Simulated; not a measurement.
# Y under compression and expansion

```cif
data_structure
_symmetry_space_group_name_H-M 'Fm-3m'
_symmetry_Int_Tables_number 225
_cell_length_a 5.1040
_cell_length_b 5.1040
_cell_length_c 5.1040
_cell_angle_alpha 90.000
_cell_angle_beta 90.000
_cell_angle_gamma 90.000
_cell_volume 132.96
loop_
_atom_site_label
_atom_site_type_symbol
_atom_site_symmetry_multiplicity
_atom_site_Wyckoff_symbol
_atom_site_fract_x
_atom_site_fract_y
_atom_site_fract_z
_atom_site_occupancy
Y1 Y 4 a 0.00000 0.00000 0.00000 1
```

The runs use the primitive cell with vectors (0.000, 2.552, 2.552), (2.552, 0.000, 2.552), (2.552, 2.552, 0.000) Å, to which the k mesh refers.

The cell is the one relaxed in the Materials Project (mp-9), not relaxed further here; entries there can be hypothetical.

Spin polarisation is left out, and whether a magnetic state lies lower isn't shown here.

Methods: DFT, r2SCAN, all-electron LAPW, scalar-relativistic; DFT, r2SCAN, PAW with the program's default frozen-core files, scalar-relativistic.

For LAPW: a Γ-centred 12×12×12 k mesh, Fermi–Dirac smearing of 0.03 eV, basis error target 0.25 meV/atom, no spin polarisation. PAW takes a cutoff of 500 eV at this cell (files made with PBE, cores remade for this functional). The runs share mesh, smearing and spin set-up. Plane-wave (PAW) pressures include the program's estimate of the Pulay term.

The cell above is scaled evenly, with fractional coordinates and shape held.

```
V/V(cell)  V (Å³/atom)  P, LAPW (GPa)  P, PAW (GPa)
   0.9405       31.263           2.43          2.42
   0.9800       32.576           0.73          0.72
   1.0000       33.240          -0.02         -0.03
   1.0200       33.905          -0.71         -0.72
   1.0600       35.235          -1.97         -1.98
```

What do Birch–Murnaghan fits to the pressures give?

LAPW: V0 = 33.22 Å³/atom, B0 = 37 GPa, B0′ = 3.0; PAW: V0 = 33.21 Å³/atom, B0 = 37 GPa, B0′ = 3.0.

PAW's V0 lies -0.03 % from the all-electron value and its B0 0.0 %. Symmetry fixes shape and coordinates here, so this is the relaxed modulus.

Timing: 10 timed runs behind this needed 5.3 to 16 s of wall time each (median 7.2 s), on one thread (processor not recorded). Launch command: `dft run input.yaml --threads 1 --pin off --max-ram 2048MiB --backend cpu --events-out ev --progress --plain --runs-dir out`. The program was a development build.
